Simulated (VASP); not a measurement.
Input of a VASP 6.6.1 run:

The input INCAR:

```
PREC     = Accurate       # precision mode
ENCUT    = 520            # plane-wave cutoff, eV
EDIFF    = 1E-7           # SCF threshold, eV
ISMEAR   = -1             # smearing method
SIGMA    = 0.05           # smearing width, eV
LREAL    = False          # projectors in reciprocal space
LASPH    = True           # aspherical terms in the spheres
NELM     = 80             # most SCF steps
ALGO     = Normal         # electronic algorithm
ISIF     = 2              # what is computed and relaxed
LWAVE    = False          # write WAVECAR
LCHARG   = False          # write CHGCAR
GGA      = PE             # functional
NBANDS   = 27             # bands
```

The input KPOINTS:

```
regular mesh
0
Gamma
  9 9 3
```

The input POSCAR:

```
NbInS2
1.0
    3.3388606147      0.0000000000      0.0000000000
   -1.6694303073      2.8915381120      0.0000000000
    0.0000000000      0.0000000000      8.7456075300
In Nb S
1 1 2
Direct
    0.3333333333      0.6666666667      0.0000000000
    0.6666666667      0.3333333333      0.5000000000
    0.3333333333      0.6666666667      0.3210535200
    0.3333333333      0.6666666667      0.6789464800
```

Potentials or basis: VASP PAW PBE potentials, release 64 (In_d, Nb_sv, S).

Launch:

```console
$ cat potpaw_PBE.64/In_d/POTCAR potpaw_PBE.64/Nb_sv/POTCAR potpaw_PBE.64/S/POTCAR > POTCAR
$ mpirun -np 1 vasp_std > vasp.out
```

Task: Estimate the largest force.

Result: 0.183 eV/Å.

Task: What does it give for the band gap on the k mesh?

Result: None (metal or under the smearing width).

Task: What does it give for the pressure?

Result: 0.0 GPa.

Forces in eV/Å, atoms in the order of the input:
```
In   0.000  0.000  0.000
Nb   0.000  0.000  0.000
S    0.000  0.000  0.183
S    0.000  0.000 -0.183
```

The PBE single point behind this (4 atoms in its input) took 57 s of wall time on one MPI rank of Intel Xeon 6975P-C (Granite Rapids). The host was shared with other jobs.
